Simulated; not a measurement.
# La2MgTiO6, one structure, two calculations

Cell: a Materials Project structure (computed, not necessarily an observed phase), atoms as given.

```cif
data_La2MgTiO6
_symmetry_space_group_name_H-M 'P2_1/c'
_symmetry_Int_Tables_number 14
_cell_length_a 5.5845
_cell_length_b 5.6593
_cell_length_c 9.6866
_cell_angle_alpha 90.000
_cell_angle_beta 125.111
_cell_angle_gamma 90.000
loop_
_atom_site_label
_atom_site_type_symbol
_atom_site_symmetry_multiplicity
_atom_site_Wyckoff_symbol
_atom_site_fract_x
_atom_site_fract_y
_atom_site_fract_z
La La 4 e 0.2578 0.4607 0.7493
Mg Mg 2 c 0.0000 0.5000 0.0000
Ti Ti 2 b 0.5000 0.0000 0.0000
O9 O 4 e 0.8260 0.5225 0.7426
O13 O 4 e 0.3429 0.2826 0.0458
O17 O 4 e 0.7381 0.2034 0.9569
```

One atom of each set is listed.

First run. Computed with an electronic-structure code: DFT, PBE, plane waves and PAW, scalar-relativistic, 420 eV cutoff, Γ-centred 5×4×3 k-points, Fermi–Dirac smearing 0.02 eV.

| site | V_zz (10²¹ V/m²) | η |
| --- | --- | --- |
| La | -11.06 | 0.26 |
| Mg | 0.15 | 0.81 |
| Ti | -0.82 | 0.73 |
| O9 | -0.93 | 0.22 |
| O13 | -1.49 | 0.49 |
| O17 | -1.24 | 0.89 |

Second run. The same atoms and settings, except that the functional is r2SCAN and the cutoff is 500 eV.

**Question.** Given the first result, estimate the second.

**Answer.** 

| site | V_zz | η | change of V_zz |
| --- | --- | --- | --- |
| La | -11.32 | 0.28 | -0.26 |
| Mg | 0.14 | 0.67 | -0.01 |
| Ti | -0.77 | 0.79 | +0.05 |
| O9 | -1.00 | 0.36 | -0.07 |
| O13 | -1.53 | 0.35 | -0.04 |
| O17 | -1.29 | 0.67 | -0.05 |

The largest change of V_zz is on La, from -11.06 to -11.32. In per cent, |V_zz| changes by +2 on La, -7 on Ti, +3 to +7 on O (all sites that start above 0.5). Where |V_zz| stays above 0.1, η moves most on O17, from 0.89 to 0.67.

Without spin–orbit coupling (the program notes it for La) the gradients can shift by some per cent, and by up to a factor of two, as the program warns.

Time and hardware: of two timed runs behind this (inputs of 20 atoms), the shorter took 69 s of wall time and the longer 2.5 min, on one thread of Arm Neoverse V1. Launch command: `dft run input.yaml --threads 1 --pin off --max-ram 2560MiB --backend cpu --events-out ev --progress --plain --runs-dir out`. The hosts were shared, so the times are rough. The program was a development build.
